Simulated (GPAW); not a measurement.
Runs of GPAW 26.7.0 on TiP. Symmetry: P6_3/mmc, No. 194, hexagonal system. Conventional cell: a = 4.234 Å, b = 4.234 Å, c = 4.871 Å, α = 90.00°, β = 90.00°, γ = 120.00°. Ti (site symmetry -6m2) has 5 P at 2.44 Å as nearest neighbours. P (site symmetry -6m2) is surrounded by 5 Ti at 2.44 Å. The cell comes from a database or a generator and needn't be the stable form of this composition.

```csv
level,U,pressure (GPa)
PBEsol+U,Ti d U = 8 eV,3.9
PBEsol+U,Ti d U = 1 eV,-2.8
PBEsol+U,Ti d U = 3 eV,-1.2
PBEsol+U,Ti d U = 2 eV,(a)
PBEsol,-,-3.5
PBEsol+U,Ti d U = 6 eV,1.6
PBEsol+U,Ti d U = 4 eV,(b)
```

Alike in all rows: task band structure; potentials or basis PAW data sets generated in the run's folder for this functional, pw; no spin polarisation; cell as given; k mesh 6 × 6 × 5; cutoff (eV) 600; smearing fermi-dirac 0.05 eV.

Question: Estimate the missing entries.

Answer: (a) -2.0; (b) -0.4.

Caveats: U without spin polarisation on a metal has little footing (some runs); the U is typed as a test and isn't derived for this compound (some runs).

Wall-clock times with 4 atoms in the input: PBEsol band structure, 2.1 min; PBEsol+U band structure (6 runs), 2.1 to 2.7 min each. They ran on one thread of Arm Neoverse V2. This isn't a like-for-like benchmark. The hosts were shared with other jobs.
